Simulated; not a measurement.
TlI, DFT, PBE, PAW with the program's default frozen-core files, scalar-relativistic, run on 1 thread of Arm Neoverse V1 on a shared host.

The cell is COD entry 9008795, as deposited and not checked against the literature; nothing was relaxed. The listed cell was then made from it by scaling, straining or moving an atom.

Command: `dft run input.yaml --threads 1 --pin off --max-ram 2048MiB --backend cpu --events-out ev --progress --plain --runs-dir out`

```yaml
crystal:
  lattice:
    - [4.1268337093, 0.0, 0.0]
    - [0.0, 4.1268337093, 0.0]
    - [0.0, 0.0, 4.1268337093]
  atoms:
    - { symbol: Tl, position: [0.0, 0.0, 0.0] }
    - { symbol: I, position: [0.5, 0.5, 0.5] }
kpoints:
  mp_grid: { grid: [6, 6, 6] }
scf:
  occupations: { method: fermi_dirac, width: 0.03 }
hamiltonian:
  xc: pbe
  pseudopotentials: { kind: paw }
output:
  forces: true
  stress: true
  eigenvalues: true
  efg: { contact_densities: true }
```

How large is the problem that the program sets up?

20 irreducible k-points, 1357 plane waves at Γ, 19 bands.

Estimate the wall time and the peak memory.

3.9 s of wall time for 6 SCF iterations, with a peak of 0.38 GiB. Times on shared machines scatter by tens of per cent.

And the same cell and mesh by all-electron LAPW, asked for forces, stress, eigenvalues, on the same hardware?

7.3 s, peak memory 0.28 GiB.

And the same cell and mesh by crystal-made all-electron datasets, asked for forces, stress, eigenvalues, efg, on the same hardware?

4 s, peak memory 0.45 GiB.
